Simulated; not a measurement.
## Ga3Se: convergence with k mesh

Input of the first run (k mesh 2 × 2 × 2); the others differ in this setting and in those tied to it:

Contents of input.yaml:

```yaml
crystal:
  lattice:
    - [4.432465, 0.0, 0.0]
    - [0.0, 4.432465, 0.0]
    - [0.0, 0.0, 4.432465]
  atoms:
    - { symbol: Se, position: [0.000951, 0.002357, 0.002734] }
    - { symbol: Ga, position: [0.512288, 0.491497, -0.000398] }
    - { symbol: Ga, position: [0.506379, 0.001183, 0.497006] }
    - { symbol: Ga, position: [0.005023, 0.498488, 0.490964] }
hamiltonian:
  xc: pbesol
  pseudopotentials: { kind: paw }
kpoints:
  mp_grid: { grid: [2, 2, 2] }
scf:
  occupations: { method: gaussian, width: 0.05 }
output:
  forces: true
  stress: true
  eigenvalues: true
```

Potentials or basis: built-in PAW.

The run is started by

```console
$ dft run input.yaml --threads 2 --pin off --max-ram 5632MiB --backend cpu --events-out ev --progress --plain --runs-dir out
```

The cell isn't the ideal one: atoms moved at random, drawn with an rms of 0.05 Å.

The cell comes from a database or a generator and needn't be the stable form of this composition.

Hardware: 2 threads of Arm Neoverse N1 (shared host).

```tsv
k mesh	energy less the tightest run, at zero smearing (meV/atom)	pressure (GPa)	largest force (eV/Å)	SCF cycles	CPU time (s)	peak memory (GiB)
2 × 2 × 2	286.62	1.52	0.395	9	3.5	0.33
3 × 3 × 3	74.82	-3.08	0.077	6	6.8	0.31
4 × 4 × 4	13.24	-3.12	0.070	6	14	0.35
5 × 5 × 5	20.30	-3.31	0.078	8	30	0.4
6 × 6 × 6	-1.88	-3.62	0.070	7	52	0.47
7 × 7 × 7	1.82	-3.46	0.079	7	81	0.59
8 × 8 × 8	-0.89	-3.55	0.072	7	120	0.73
10 × 10 × 10	0.00	-3.59	0.071	7	230	1.1
```

Against the tightest run, the energy stays within 1 meV/atom from 8 × 8 × 8 on; the pressure stays within 0.1 GPa from 8 × 8 × 8 on; the largest force stays within 0.005 eV/Å from 8 × 8 × 8 on. Meshes of other sizes hit other points, so gaps and Fermi surfaces needn't settle smoothly. The tightest run that finished is the yardstick and may itself not be fully converged.

Caveat, for the tightest run too: the PAW data sets come from PBE, with cores solved anew for the run's functional, which leaves a small shift of forces and pressure.
